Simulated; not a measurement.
Vacancy hop by nudged elastic band: Tl2O

Input:

```yaml
crystal:
  lattice:
    - [3.54648629, 6.14269443, 8.0e-08]
    - [-3.54648629, 6.14269443, 8.0e-08]
    - [0.0, -2.04756498, 12.72270697]
  atoms:
    - { symbol: Tl, position: [0.14560457, 0.14506421, 0.87214754] }
    - { symbol: Tl, position: [0.35450764, 0.35481089, 0.12981116] }
    - { symbol: Tl, position: [0.05980195, 0.05420183, 0.36940124] }
    - { symbol: Tl, position: [0.43433847, 0.44452592, 0.6318967] }
    - { symbol: O, position: [0.20453934, 0.20952748, 0.25007005] }
    - { symbol: O, position: [0.28985391, 0.30081094, 0.74828159] }
    - { symbol: Tl, position: [0.14521636, 0.64982009, 0.87125673] }
    - { symbol: Tl, position: [0.35226438, 0.85717335, 0.12946968] }
    - { symbol: Tl, position: [0.06066899, 0.56317636, 0.36581365] }
    - { symbol: Tl, position: [0.44134609, 0.93767434, 0.63373633] }
    - { symbol: O, position: [0.21096138, 0.70110258, 0.25122866] }
    - { symbol: O, position: [0.29285732, 0.79255074, 0.74923434] }
    - { symbol: Tl, position: [0.64278454, 0.14984453, 0.87109518] }
    - { symbol: Tl, position: [0.85260889, 0.35347949, 0.12947293] }
    - { symbol: Tl, position: [0.56327132, 0.06031868, 0.36834478] }
    - { symbol: Tl, position: [0.93227727, 0.4404733, 0.6280644] }
    - { symbol: O, position: [0.71150986, 0.20978242, 0.2502007] }
    - { symbol: O, position: [0.79267449, 0.29344366, 0.74794632] }
    - { symbol: Tl, position: [0.64705815, 0.65026123, 0.87238031] }
    - { symbol: Tl, position: [0.85833641, 0.84934549, 0.13240225] }
    - { symbol: Tl, position: [0.55970793, 0.56498592, 0.36824366] }
    - { symbol: Tl, position: [0.93827332, 0.93652923, 0.63242766] }
    - { symbol: O, position: [0.70430151, 0.71000496, 0.25163395] }
kpoints:
  mp_grid: { grid: [2, 2, 1] }
magnetization:
  spin_polarized: false
scf:
  occupations: { method: fermi_dirac, width: 0.1 }
hamiltonian:
  pseudopotentials: { kind: paw }
  xc: pbe
basis:
  ecutwfc: 420
neb:
  images: 3
  relax_end_points: true
  climbing: true
  f_tol: 0.05
  max_iterations: 40
  order_check: false
  final_atoms:
    - { symbol: Tl, position: [0.14560457, 0.14506421, 0.87214754] }
    - { symbol: Tl, position: [0.35450764, 0.35481089, 0.12981116] }
    - { symbol: Tl, position: [0.05980195, 0.05420183, 0.36940124] }
    - { symbol: Tl, position: [0.43433847, 0.44452592, 0.6318967] }
    - { symbol: O, position: [0.20453934, 0.20952748, 0.25007005] }
    - { symbol: O, position: [0.28985391, 0.30081094, 0.74828159] }
    - { symbol: Tl, position: [0.14521636, 0.64982009, 0.87125673] }
    - { symbol: Tl, position: [0.35226438, 0.85717335, 0.12946968] }
    - { symbol: Tl, position: [0.06066899, 0.56317636, 0.36581365] }
    - { symbol: Tl, position: [0.44134609, 0.93767434, 0.63373633] }
    - { symbol: O, position: [0.21096138, 0.70110258, 0.25122866] }
    - { symbol: O, position: [0.29285732, 0.79255074, 0.74923434] }
    - { symbol: Tl, position: [0.64278454, 0.14984453, 0.87109518] }
    - { symbol: Tl, position: [0.85260889, 0.35347949, 0.12947293] }
    - { symbol: Tl, position: [0.56327132, 0.06031868, 0.36834478] }
    - { symbol: Tl, position: [0.93227727, 0.4404733, 0.6280644] }
    - { symbol: O, position: [0.71150986, 0.20978242, 0.2502007] }
    - { symbol: O, position: [0.79362033, 0.78817395, 0.75017825] }
    - { symbol: Tl, position: [0.64705815, 0.65026123, 0.87238031] }
    - { symbol: Tl, position: [0.85833641, 0.84934549, 0.13240225] }
    - { symbol: Tl, position: [0.55970793, 0.56498592, 0.36824366] }
    - { symbol: Tl, position: [0.93827332, 0.93652923, 0.63242766] }
    - { symbol: O, position: [0.70430151, 0.71000496, 0.25163395] }
```

The command:

```bash
dft run input.yaml --threads 4 --pin off --max-ram 8192MiB --backend cpu --events-out ev --progress --plain --runs-dir out
```

Origin of the cell: a database entry, scaled a little.

The cell is 2×2×1 cells of Tl2O with one O taken out; atom 18 (O) hops into the empty site, 3.51 Å away before the end points are relaxed. All atoms were shaken by about 0.02 Å first.

Output (shortened):

```
SCF iter   1: F=—  HF=-187072.315124 eV  Δρ=3.06e-3  dr2=1.50e-1  defer=2
SCF iter   2: F=—  HF=-187072.313834 eV  Δρ=1.95e-3  dr2=8.95e-2  defer=8
SCF iter   3: F=—  HF=-187072.298046 eV  Δρ=5.79e-4  dr2=1.09e-2  defer=8
[… 4 lines left out …]
SCF iter   8: F=—  HF=-187072.297014 eV  Δρ=4.92e-6  dr2=6.75e-7  defer=10
SCF iter   9: F=—  HF=-187072.297014 eV  Δρ=1.84e-6  dr2=1.68e-7  defer=10
SCF iter  10: F=-187072.297014 eV  HF=-187072.297014 eV  Δρ=8.57e-7  dr2=3.53e-8
NEB iter   1: max|band force component| = 6.412e0 eV/Å  barrier→ = 2.7615 eV  barrier← = 2.7614 eV  Δτ_max = 0.2000 Å  (58 SCF iters)
NEB iter   2: max|band force component| = 1.556e0 eV/Å  barrier→ = 1.3919 eV  barrier← = 1.3918 eV  Δτ_max = 0.2000 Å  (33 SCF iters)
NEB iter   3: max|band force component| = 7.180e-1 eV/Å  barrier→ = 0.8535 eV  barrier← = 0.8534 eV  Δτ_max = 0.2000 Å  (28 SCF iters)
NEB iter   4: max|band force component| = 3.087e-1 eV/Å  barrier→ = 0.7162 eV  barrier← = 0.7162 eV  CI = image 2  Δτ_max = 0.2000 Å  (25 SCF iters)
NEB iter   5: max|band force component| = 4.878e-1 eV/Å  barrier→ = 0.6611 eV  barrier← = 0.6610 eV  CI = image 2  Δτ_max = 0.0990 Å  (26 SCF iters)
NEB iter   6: max|band force component| = 2.426e-1 eV/Å  barrier→ = 0.5973 eV  barrier← = 0.5972 eV  CI = image 2  Δτ_max = 0.0830 Å  (27 SCF iters)
NEB iter   7: max|band force component| = 1.853e-1 eV/Å  barrier→ = 0.5553 eV  barrier← = 0.5553 eV  CI = image 2  Δτ_max = 0.0968 Å  (27 SCF iters)
NEB iter   8: max|band force component| = 1.433e-1 eV/Å  barrier→ = 0.5096 eV  barrier← = 0.5095 eV  CI = image 2  Δτ_max = 0.0837 Å  (27 SCF iters)
NEB iter   9: max|band force component| = 1.150e-1 eV/Å  barrier→ = 0.4843 eV  barrier← = 0.4842 eV  CI = image 2  Δτ_max = 0.0993 Å  (25 SCF iters)
NEB iter  10: max|band force component| = 9.155e-2 eV/Å  barrier→ = 0.4591 eV  barrier← = 0.4590 eV  CI = image 2  Δτ_max = 0.0893 Å  (24 SCF iters)
NEB iter  11: max|band force component| = 1.371e-1 eV/Å  barrier→ = 0.4465 eV  barrier← = 0.4464 eV  CI = image 2  Δτ_max = 0.0448 Å  (23 SCF iters)
NEB iter  12: max|band force component| = 9.284e-2 eV/Å  barrier→ = 0.4407 eV  barrier← = 0.4406 eV  CI = image 2  Δτ_max = 0.0571 Å  (24 SCF iters)
NEB iter  13: max|band force component| = 8.461e-2 eV/Å  barrier→ = 0.4380 eV  barrier← = 0.4380 eV  CI = image 2  Δτ_max = 0.0478 Å  (25 SCF iters)
NEB iter  14: max|band force component| = 6.284e-2 eV/Å  barrier→ = 0.4369 eV  barrier← = 0.4368 eV  CI = image 2  Δτ_max = 0.0890 Å  (27 SCF iters)
NEB iter  15: max|band force component| = 1.866e-1 eV/Å  barrier→ = 0.4337 eV  barrier← = 0.4336 eV  CI = image 2  Δτ_max = 0.0446 Å  (27 SCF iters)
NEB iter  16: max|band force component| = 7.964e-2 eV/Å  barrier→ = 0.4331 eV  barrier← = 0.4330 eV  CI = image 2  Δτ_max = 0.0443 Å  (21 SCF iters)
NEB iter  17: max|band force component| = 2.285e-2 eV/Å  barrier→ = 0.4324 eV  barrier← = 0.4323 eV  CI = image 2  Δτ_max = 0.0000 Å  (24 SCF iters)
--- NEB band (5 images, 17 band iterations, 471 SCF iterations, 150 more in tests of the images' electronic states and relaxations of end points) ---
  forward barrier  = 0.432371 eV
  backward barrier = 0.432292 eV
  lagrangian_above_aufbau_ev (what the smearing adds, to first order; not taken off the barriers): saddle image -0.078332 eV, end points -0.094643 and -0.097115 eV
  climbing image's point = of an order that was not read
  energies are F+E_penalty+E_count in eV, relative to image 0
  image     s (Å)  Δ vs image 0  max|band force component| (eV/Å)
      0    0.0000      0.000000                                 —
      1    1.1498      0.214908                          2.285e-2
  *   2    2.2995      0.432371                          1.858e-2
      3    3.5292      0.202999                          1.590e-2
      4    4.7588      0.000079                                 —
```

The converged band:

| image | path over all atoms (Å) | ΔF (eV) | O x | y | z (Å) |
| --- | --- | --- | --- | --- | --- |
| 0 | 0.00 | 0.000 | 1.77 | 5.15 | 9.52 |
| 1 | 1.15 | 0.215 | 1.42 | 5.83 | 9.54 |
| 2 | 2.30 | 0.432 | 0.88 | 6.59 | 9.34 |
| 3 | 3.53 | 0.203 | 0.46 | 7.55 | 9.43 |
| 4 | 4.76 | 0.000 | 0.00 | 8.22 | 9.53 |

Highest image (2), forces in eV/Å:

```xyz
23
Lattice="3.546 6.143 0.000 -3.546 6.143 0.000 0.000 -2.048 12.723" Properties=species:S:1:pos:R:3:forces:R:3 pbc="T T T" image=2
Tl   -0.242   -0.090   10.921    0.004    0.002    0.003
Tl   -0.054    4.048    1.662    0.002    0.001   -0.005
Tl   -0.042   -0.047    4.661    0.002    0.003   -0.008
Tl    0.383    4.400    8.197    0.001   -0.005    0.000
O    -0.144    2.071    3.278   -0.005   -0.010    0.005
O     0.077    2.126    9.811   -0.008    0.008    0.006
Tl   -1.988    2.912   10.879    0.007    0.002    0.003
Tl   -1.913    7.127    1.646    0.000    0.003    0.003
Tl   -1.920    3.044    4.652    0.002    0.001   -0.008
Tl   -1.347    7.342    8.240    0.003   -0.006    0.003
O    -1.730    5.064    3.147   -0.014   -0.007   -0.004
O    -1.829    5.149    9.487   -0.009    0.005   -0.009
Tl    1.586    2.982   11.446    0.003   -0.003   -0.002
Tl    1.722    7.131    1.664    0.002    0.002    0.005
Tl    1.721    3.017    4.730   -0.003    0.000   -0.003
Tl    2.353    7.485    7.758   -0.007   -0.009    0.009
O     1.643    5.058    3.196    0.003    0.005    0.009
O     0.877    6.589    9.344   -0.010    0.007   -0.013
Tl   -0.294    6.000   11.323    0.020    0.009    0.004
Tl   -0.050   10.197    1.646    0.003    0.002    0.003
Tl   -0.045    6.106    4.726    0.003    0.002   -0.003
Tl    0.367   10.408    7.689   -0.006   -0.007    0.002
O    -0.126    8.100    3.099    0.008   -0.005   -0.002
```

Barrier of this path: 0.43 eV forwards, 0.43 eV backwards, after 17 band iterations.

Caveats: no spin, though holes on the anions or broken bonds may carry moments; no spin-orbit coupling, though heavy elements are present; the k mesh is coarse if the cell is a metal; a small cell with a neutral vacancy and no spin, whose shape can make like sites unlike; the cell is held at a rescaled volume, and strain moves barriers; the hop was drawn among near neighbours and need not be the easiest path; few images and a loose tolerance, and neither the top nor the ends were tested for their order.

It ran for 8.4 min on 4 threads of Arm Neoverse V1 (shared host), peak memory 2.5 GiB, from the program's own first density.
